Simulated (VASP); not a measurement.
**WS2: relaxation of cell and atoms with PBE+D3(BJ)**

The system is WS2, a slab with vacuum.

```
S W
1.0
     3.18000    0.00000    0.00000
    -1.59000    2.75396    0.00000
     0.00000    0.00000   33.62500
S W
6 3
Direct
  0.33333 0.66667 0.26766
  0.33333 0.66667 0.36059
  0.66667 0.33333 0.45353
  0.66667 0.33333 0.54647
  0.33333 0.66667 0.63941
  0.33333 0.66667 0.73234
  0.66667 0.33333 0.31413
  0.33333 0.66667 0.50000
  0.66667 0.33333 0.68587
```

```yaml
Program: VASP 6.6.1
Task: relaxation of cell and atoms
Functional: PBE
Dispersion: D3(BJ)
Potentials_or_basis: VASP PAW PBE potentials, release 64 (S, W_sv)
Cutoff: 600 eV
k_mesh: 12 × 12 × 1
Occupations: gaussian, width 0.03 eV
Spin: no spin polarisation
Further_INCAR_settings: ALGO = Normal; EDIFF = 1e-06; IBRION = 2; EDIFFG = -0.01; NSW = 90; ISIF = 3
```

The relaxed volume is 32.23 Å³/atom. The relaxed cell is a = 3.156 Å, b = 3.156 Å, c = 33.625 Å, α = 90.00°, β = 90.00°, γ = 120.00°, the space group after relaxing (to 0.05 Å) is P-6m2 (No. 187) and the energy gained by relaxing is 3.9 meV/atom. The ionic steps are 28. The largest force after relaxing is 0.009 eV/Å. The band gap on the k mesh is 1.15 eV, indirect (least direct gap 1.86 eV) and the dispersion energy per atom is -0.391 eV.

Forces on the atoms (eV/Å):
```
S    0.000  0.000 -0.009
S    0.000  0.000  0.002
S    0.000  0.000 -0.001
S    0.000  0.000  0.001
S    0.000  0.000 -0.002
S    0.000  0.000  0.009
W    0.000  0.000  0.005
W    0.000  0.000  0.000
W    0.000  0.000 -0.005
```

Step by step:
| step | energy change (eV) | largest force (eV/Å) | pressure (GPa) | volume (Å³) |
| --- | --- | --- | --- | --- |
| 1 | 0.0000 | 0.1502 | -0.66 | 294.47 |
| 2 | -0.0121 | 0.2780 | 0.78 | 288.46 |
| 3 | -0.0154 | 0.2369 | 0.31 | 290.35 |
| 4 | -0.0221 | 0.0257 | -0.17 | 289.75 |
| 5 | -0.0221 | 0.0260 | -0.18 | 289.74 |
| 6 | -0.0222 | 0.0272 | -0.17 | 289.74 |
| 7 | -0.0227 | 0.0376 | -0.16 | 289.73 |
| 8 | -0.0235 | 0.0578 | -0.15 | 289.70 |
| 9 | -0.0248 | 0.0983 | -0.13 | 289.65 |
| 10 | -0.0261 | 0.2085 | -0.08 | 289.55 |
| 11 | -0.0261 | 0.2065 | -0.08 | 289.55 |
| 12 | -0.0262 | 0.2052 | -0.08 | 289.55 |
| 13 | -0.0264 | 0.2013 | -0.08 | 289.56 |
| 14 | -0.0267 | 0.1913 | -0.08 | 289.57 |
| 15 | -0.0274 | 0.1726 | -0.08 | 289.59 |
| 16 | -0.0287 | 0.1470 | -0.09 | 289.62 |
| 17 | -0.0307 | 0.1159 | -0.10 | 289.69 |
| 18 | -0.0326 | 0.1207 | -0.10 | 289.84 |
| 19 | -0.0326 | 0.1406 | -0.11 | 289.86 |
| 20 | -0.0336 | 0.1139 | -0.08 | 289.88 |
| 21 | -0.0346 | 0.0348 | 0.01 | 289.93 |
| 22 | -0.0346 | 0.0462 | -0.01 | 289.92 |
| 23 | -0.0346 | 0.0439 | 0.00 | 289.92 |
| 24 | -0.0347 | 0.0272 | -0.01 | 289.96 |
| 25 | -0.0347 | 0.0258 | -0.01 | 290.01 |
| 26 | -0.0348 | 0.0114 | 0.00 | 290.03 |
| 27 | -0.0348 | 0.0134 | 0.01 | 290.06 |
| 28 | -0.0348 | 0.0094 | 0.00 | 290.05 |

Final structure:
```
S W
1.0
     3.15604    0.00000    0.00000
    -1.57802    2.73321    0.00000
     0.00000    0.00000   33.62500
S W
6 3
Direct
  0.33333 0.66667 0.27232
  0.33333 0.66667 0.36603
  0.66667 0.33333 0.45318
  0.66667 0.33333 0.54682
  0.33333 0.66667 0.63397
  0.33333 0.66667 0.72768
  0.66667 0.33333 0.31920
  0.33333 0.66667 0.50000
  0.66667 0.33333 0.68080
```

Levels at points of the mesh, in eV from the valence-band top:
| k point | band 35 | band 36 | band 37 | band 38 | band 39 | band 40 | band 41 | band 42 | band 43 | band 44 |
| --- | --- | --- | --- | --- | --- | --- | --- | --- | --- | --- |
| (0.00, 0.00, 0.00) | -2.09 | -1.90 | -0.96 | -0.36 | 0.00 | 2.37 | 2.37 | 2.38 | 2.38 | 2.40 |
| (0.50, 0.00, 0.00) | -1.77 | -1.69 | -1.61 | -1.51 | -1.45 | 2.41 | 2.43 | 2.44 | 2.72 | 2.85 |

Run time: 43 min on 4 MPI ranks on AMD EPYC 7R13 Processor (Zen 3), on a shared host, peak memory 0.68 GiB a rank.

Caveat: spin-orbit coupling is left out, which moves the levels of the heavy elements. PBE gaps usually lie below the measured ones, often by a third to a half.
